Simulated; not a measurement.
Sb: the effect of functional

Sb:

```
CELL_PARAMETERS angstrom
-1.59729 1.59729 2.74763
1.59729 -1.59729 2.74763
1.59729 1.59729 -2.74763
ATOMIC_POSITIONS crystal
Sb 0.00000 0.00000 0.00000
```

This isn't the form of Sb at room conditions, which is rhombohedral.

The cell isn't the ideal one: volume scaled by 1.04.

Alike in all runs:

| Item | Value |
| --- | --- |
| Program | unnamed code |
| Task | single point |
| Potentials or basis | all-electron LAPW, scalar-relativistic |
| Cutoff | 179 eV (chosen from the basis error) |
| Basis error allowed | 0.001 eV/atom |
| k mesh | 12 × 12 × 12 |
| Occupations | fermi-dirac, width 0.05 eV |
| Spin | no spin polarisation |

| functional | pressure (GPa) |
| --- | --- |
| LDA | -4.5 |
| PBEsol | -3.5 |
| r2SCAN | ? |

Task: What does the run with functional r2SCAN give?

Result: Pressure -1.2 GPa.

Runs at the PBE level aren't shown here.

Timing: 3 timed runs behind this took 9.5 to 10 s of wall time each, on one thread of Intel Xeon Platinum 8488C (Sapphire Rapids). The hosts were shared, so the times are rough. The program was a development build.
